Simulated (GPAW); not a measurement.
# AsP (R3m) in GPAW: reference runs

Reference runs on AsP: the cell as given and a disturbed copy.

Everything below comes from runs of GPAW 26.7.0. Logs are shortened: lines on timing, memory, paths and dates and some standing lists are left out, and cuts for length are marked. The log counts tension as positive stress, the text compression.

## 1. The structure

It takes space group R3m (No. 160, trigonal). Conventional cell: a = 3.685 Å, b = 3.685 Å, c = 9.979 Å, α = 90.00°, β = 90.00°, γ = 120.00°. Around As (site symmetry 3m) lie 3 P at 2.45 Å. P (site symmetry 3m) is surrounded by 3 As at 2.45 Å.

The cell comes from a database or a generator and needn't be the stable form of this composition.

## 2. Single point, PBE

File run.py:

```python
from ase import Atoms
from ase.dft.bandgap import bandgap
from ase.io import write
from ase.units import Bohr, GPa
from gpaw import GPAW, PW
from gpaw.elf import elf_from_dft_calculation

atoms = Atoms(['As', 'P'],
              cell=[[1.8426322155, 1.0638442056, 3.3262746275],
                    [-1.8426322155, 1.0638442056, 3.3262746275],
                    [0.0, -2.1276884113, 3.3262746275]],
              scaled_positions=[[0.772523, 0.772523, 0.772523],
                                [0.227477, 0.227477, 0.227477]],
              pbc=True)

calc = GPAW(mode=PW(600),
            xc='PBE',
            kpts={'size': (9, 9, 9), 'gamma': True},
            occupations={'name': 'fermi-dirac', 'width': 0.05},
            nbands=13,
            convergence={'density': 1e-05, 'energy': 1e-05},
            maxiter=150,
            txt='gpaw.txt')
atoms.calc = calc
energy = atoms.get_potential_energy()
forces = atoms.get_forces()
stress = atoms.get_stress()
calc.write('gs.gpw')
write('result.traj', atoms)
print(f'Energy: {energy:.6f} eV')
print('Forces (eV/A):')
print(forces.round(4))
print('Stress (GPa):', (stress / GPa).round(3))
print('Fermi level:', round(calc.get_fermi_level(), 4), 'eV')
print(f'Gap: {bandgap(calc)[0]:.4f} eV, direct: {bandgap(calc, direct=True)[0]:.4f} eV')

# fields on the real-space grid
write('density.cube', atoms, data=calc.get_pseudo_density() * Bohr**3)
write('potential.cube', atoms, data=calc.get_electrostatic_potential())
write('elf.cube', atoms, data=elf_from_dft_calculation(calc).data)
```

Potentials or basis: GPAW PAW data sets (gpaw-data 1.2.1), pw.

On the command line:

```console
$ OMP_NUM_THREADS=1 python run.py
```

gpaw.txt:

```text
__  _  _
 | _ |_)|_||  |
 |__||  | ||/\| - 26.7.0

Input parameters:
  mode=PW(ecut=600.0),
  convergence={'density': 1e-05, 'energy': 1e-05},
  kpts=MonkhorstPack(size=(9, 9, 9), gamma=True),
  maxiter=150,
  nbands=13,
  occupations=Occupations(name='fermi-dirac', width=0.05),
  xc=XC(name='PBE')

Diagonalizing LCAO Hamiltonian
Converting LCAO to pw mode

       As

       P

Atoms  # Å, Bohr magnetons
|   | symbol |         x |         y |        z |    initial magnetic moments |
|---|--------|-----------|-----------|----------|-----------------------------|
| 0 |     As | -0.000000 | -0.000000 | 7.708871 | ( 0.0000,  0.0000,  0.0000) |
| 1 |      P | -0.000000 | -0.000000 | 2.269953 | ( 0.0000,  0.0000,  0.0000) |

Unit cell  # Å
| periodic |         x |         y |        z |  lengths |    angles |
|----------|-----------|-----------|----------|----------|-----------|
|      yes |  1.842632 |  1.063844 | 3.326275 | 3.948564 | 55.635256 |
|      yes | -1.842632 |  1.063844 | 3.326275 | 3.948564 | 55.635256 |
|      yes |  0.000000 | -2.127688 | 3.326275 | 3.948564 | 55.635256 |

Number of symmetries: 6
Symmetry operations  # r_c * U_cc + t_c -> r_c
|   | kind |            matrix            |
|---|------|------------------------------|
| 0 |  E   |  1, 0, 0,  0, 1, 0,  0, 0, 1 |
| 1 |  σ   |  1, 0, 0,  0, 0, 1,  0, 1, 0 |
| 2 |  σ   |  0, 1, 0,  1, 0, 0,  0, 0, 1 |
| 3 |  C3  |  0, 1, 0,  0, 0, 1,  1, 0, 0 |
| 4 |  C3  |  0, 0, 1,  1, 0, 0,  0, 1, 0 |
| 5 |  σ   |  0, 0, 1,  0, 1, 0,  1, 0, 0 |

BZ-sampling:
  Number of BZ points: 729
  Number of IBZ points: 85

  Monkhorst-Pack size: [9, 9, 9]
  Monkhorst-Pack shift: [0, 0, 0]

K-points  # in reciprocal-cell coordinates
|     |                                coordinates |     weight |
|-----|--------------------------------------------|------------|
|   0 | (  0.00000000,   0.00000000,   0.00000000) | 0.00137174 |
|   1 | (  0.11111111,   0.00000000,  -0.11111111) | 0.00823045 |
|   2 | (  0.11111111,   0.00000000,   0.00000000) | 0.00823045 |
|   3 | (  0.11111111,   0.11111111,  -0.11111111) | 0.00823045 |
|   4 | (  0.11111111,   0.11111111,   0.00000000) | 0.00823045 |
|   5 | (  0.11111111,   0.11111111,   0.11111111) | 0.00274348 |
|   6 | (  0.22222222,  -0.11111111,  -0.11111111) | 0.00823045 |
|   7 | (  0.22222222,   0.00000000,  -0.22222222) | 0.00823045 |
|   8 | (  0.22222222,   0.00000000,  -0.11111111) | 0.01646091 |
|   9 | (  0.22222222,   0.00000000,   0.00000000) | 0.00823045 |
| ... |                                            |            |
|  84 | (  0.44444444,   0.44444444,   0.44444444) | 0.00274348 |

Plane wave coefficients: 1327
Cutoff: 600.0 eV

Spin-components: 1 (collinear spins)
Bands:           13
Projectors:      10
Spin-degeneracy: 2
Datatype:        complex128

Density:
  Valence electrons: 10.0
  Components: 1
  Grid points: [24 24 24]
  Charge: 0.0  # |e|

Potential:
  Grid points: [24 24 24]

species:
  As:
    name:    Arsenic
    Z:       33.0
    valence: 5
    core:    28
    charge:  0.0  # [|e|]
    compensation charges:
      type: gauss
      rc: 0.33  # [Å]
      lmax: 2
    cutoffs:
      filter: 1.87  # [Å]
      core: 2.96  # [Å]
    projectors
    | kind |    occ | energy [eV] | rcut [Å] |
    |------|--------|-------------|----------|
    |   4s |  2.000 |     -14.487 |    1.058 |
    |   4p |  3.000 |      -5.196 |    1.058 |
    |    s |        |      12.725 |    1.058 |
    |    p |        |      22.016 |    1.058 |
    |    d |        |       0.000 |    1.058 |

    Using partial waves for As as LCAO basis

  P:
    name:    Phosphorus
    Z:       15.0
    valence: 5
    core:    10
    charge:  0.0  # [|e|]
    compensation charges:
      type: gauss
      rc: 0.30  # [Å]
      lmax: 2
    cutoffs:
      filter: 1.69  # [Å]
      core: 1.81  # [Å]
    projectors
    | kind |    occ | energy [eV] | rcut [Å] |
    |------|--------|-------------|----------|
    |   3s |  2.000 |     -13.968 |    0.953 |
    |   3p |  3.000 |      -5.506 |    0.953 |
    |    s |        |      13.244 |    0.953 |
    |    p |        |      21.705 |    0.953 |
    |    d |        |       0.000 |    0.953 |

    Using partial waves for P as LCAO basis

Reference energy: -70805.887259  # eV

eigensolver:
  PPCG
  Converge bands: occupied
  niter=2

density mixing:
  MSR1-Mixer
  Pratt-step length: 0.05
  Maximum mixing coefficient: 0.75
  Old densities: 10
  SVD Regularization: 0.005
  Good broyden scale: 1.0
  Trust region scale: 1.0
  Backstep threshold: 4.0
  History deletion threshold: 6.0
  Fourier metric: weight=20.0, sigma=0.015

occupation numbers:
  Fermi-Dirac:
    width: 0.0500  # eV

poisson solver:
  ecut: 4800.0  # eV

xc functional:
  name: PBE with 2 nearest neighbor stencil

convergence criteria:
- Maximum integral of absolute [dens]ity change: 1e-05 electrons / valence electron
- Maximum [total energy] change in last 3 cyles: 1e-05 eV / valence electron
- Maximum integral of absolute [eigenst]ate change: 4e-08 eV^2 / valence electron
maximum number of iterations: 150

SCF iterations
|iter     | |      energy | eigst |  dens |
|---------|-|-------------|-------|-------|
|iter:   1| |   -9.920835 | -0.22 |       |
|iter:   2| |   -9.916547 | -2.60 | -1.11 |
|iter:   3| |   -9.890333 | -3.06 | -1.14 |
|iter:   4| |   -9.888161 | -3.82 | -1.71 |
|iter:   5| |   -9.888223 | -5.60 | -2.61 |
|iter:   6| |   -9.888234c| -6.40 | -3.05 |
|iter:   7| |   -9.888236c| -7.34 | -3.50 |
|iter:   8| |   -9.888236c| -8.41c| -4.33 |
|iter:   9| |   -9.888236c| -8.70c| -5.06c|

Converged in 9 steps
Energy contributions relative to reference atoms: (reference = -70805.887259)

Energy contributions:
  Kinetic:          12.014350
  Coulomb:         -11.970095
  Zero:             -0.025601
  External:          0.000000
  Xc:               -9.906187
  Entropy:          -0.001406
  Spinorbit:         0.000000
  ----------------------------
  Free energy:      -9.888939
  Extrapolated:     -9.888236

dipole moment: (0.000000, -0.000000, 1.312564)  # |e|*Ang

Fermi level: 7.364
Eigenvalues  # (at kpt = [0.000, 0.000, 0.000])
| band index |      eig [eV] | occ [0-2] |
|------------|---------------|-----------|
|          0 |        -7.893 |     2.000 |
|          1 |         2.415 |     2.000 |
|          2 |         4.827 |     2.000 |
|          3 |         4.992 |     2.000 |
|          4 |         4.992 |     2.000 |
|          5 |         8.962 |     0.000 |
|          6 |        10.201 |     0.000 |
|          7 |        10.201 |     0.000 |
|          8 |        13.644 |     0.000 |
|          9 |        13.644 |     0.000 |
|         10 |        14.474 |     0.000 |
|         11 |        15.372 |     0.000 |
|         12 |        15.372 |     0.000 |

No gap
No difference between direct/indirect transitions

Forces  # eV/Ang
|        x |        y |        z |
|----------|----------|----------|
| -0.00000 |  0.00000 | -0.00870 |  # As   0
|  0.00000 | -0.00000 |  0.00871 |  # P    1

Stress tensor  # eV/Ang^3
|        x |         y |         z |
|----------|-----------|-----------|
| 0.002888 | -0.000000 |  0.000000 |
| 0.000000 |  0.002888 |  0.000000 |
| 0.000000 |  0.000000 | -0.002627 |

# Writing to gs.gpw (mode='')
```

Wall time 34 s (1 thread of Arm Neoverse V1, shared host); peak memory 0.18 GiB.

Results:

```yaml
Free_energy: -9.8889 eV
Pressure: -0.2 GPa
Largest_force: 0.009 eV/Å
Band_gap_on_the_k_mesh: none (metal or under the smearing width)
```

Forces in eV/Å, atoms in the order of the input:
```
As   0.000  0.000 -0.009
P    0.000  0.000  0.009
```

## 3. Single point, PBE (atoms moved at random, drawn with an rms of 0.05 Å)

File run.py:

```python
from ase.dft.bandgap import bandgap
from ase.io import read, write
from ase.units import GPa
from gpaw import GPAW, PW

atoms = read('AsP.xyz')

calc = GPAW(mode=PW(600),
            xc='PBE',
            kpts={'size': (9, 9, 9), 'gamma': True},
            occupations={'name': 'fermi-dirac', 'width': 0.05},
            nbands=13,
            convergence={'density': 1e-05, 'energy': 1e-05},
            maxiter=150,
            txt='gpaw.txt')
atoms.calc = calc
energy = atoms.get_potential_energy()
forces = atoms.get_forces()
stress = atoms.get_stress()
calc.write('gs.gpw')
write('result.traj', atoms)
print(f'Energy: {energy:.6f} eV')
print('Forces (eV/A):')
print(forces.round(4))
print('Stress (GPa):', (stress / GPa).round(3))
print('Fermi level:', round(calc.get_fermi_level(), 4), 'eV')
print(f'Gap: {bandgap(calc)[0]:.4f} eV, direct: {bandgap(calc, direct=True)[0]:.4f} eV')
```

File AsP.xyz:

```xyz
2
Lattice="1.8426322155 1.0638442056 3.3262746275 -1.8426322155 1.0638442056 3.3262746275 0.0000000000 -2.1276884113 3.3262746275" Properties=species:S:1:pos:R:3 pbc="T T T"
As     0.0002634964      0.0240630920      7.7377762887
P      0.0077206290     -0.0259003511      2.2883405665
```

Potentials or basis: GPAW PAW data sets (gpaw-data 1.2.1), pw.

On the command line:

```console
$ OMP_NUM_THREADS=1 python run.py
```

Wall time 2.2 min (1 thread of Arm Neoverse V1, shared host); peak memory 0.34 GiB.

It converged, with:

- Free energy: -9.8826 eV
- Pressure: 0.2 GPa
- Largest force: 0.267 eV/Å
- Band gap on the k mesh: none (metal or under the smearing width)

Forces on the atoms (eV/Å):
```
As   0.028 -0.233 -0.128
P   -0.028  0.233  0.128
```

Stress tensor (GPa, compression positive):
```
-0.43  0.00 -0.16
 0.00  0.10  1.16
-0.16  1.16  0.85
```

Levels at points of the mesh, in eV from the Fermi level:
| k point | band 1 | band 2 | band 3 | band 4 | band 5 | band 6 | band 7 | band 8 | band 9 |
| --- | --- | --- | --- | --- | --- | --- | --- | --- | --- |
| (0.00, 0.00, 0.00) | -15.27 | -4.92 | -2.59 | -2.44 | -2.24 | 1.54 | 2.60 | 3.05 | 6.16 |
